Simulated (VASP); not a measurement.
Values are calculated unless marked as measured or tabulated.
# Does it matter? PREC in partial densities around the Fermi level

In 8 series on 7 materials only this choice changed; each option is compared with the first row's run of the same material. Wanted: states in the windows, as if all were filled within 5 %; shares of the elements in the window within 0.02.

| PREC | Runs | Within half of the tolerance | Further off | No result | Median time against the first row |
|---|---|---|---|---|---|
| Accurate | 8 | 8 | 0 | 0 | 1 |
| Normal | 8 | 8 | 0 | 0 | 0.65 |
| Single | 8 | 8 | 0 | 0 | 0.90 |

Times are compared on one kind of processor with the same number of cores, for runs of at least five seconds.

«Normal» saves the most among those that agree in at least nine runs of ten: its median run takes 0.65 of the first row's time. All of them give the same answer within the tolerance, so only the time decides.

Materials: Al, Ca, La, Mg, Pt, Rb, Sr.

Run times: 8 timed runs behind this needed 2.4 to 60 min of wall time each (median 13 min), on 2 MPI ranks of various AMD EPYC and Intel Xeon processors. The hosts were shared with other jobs.
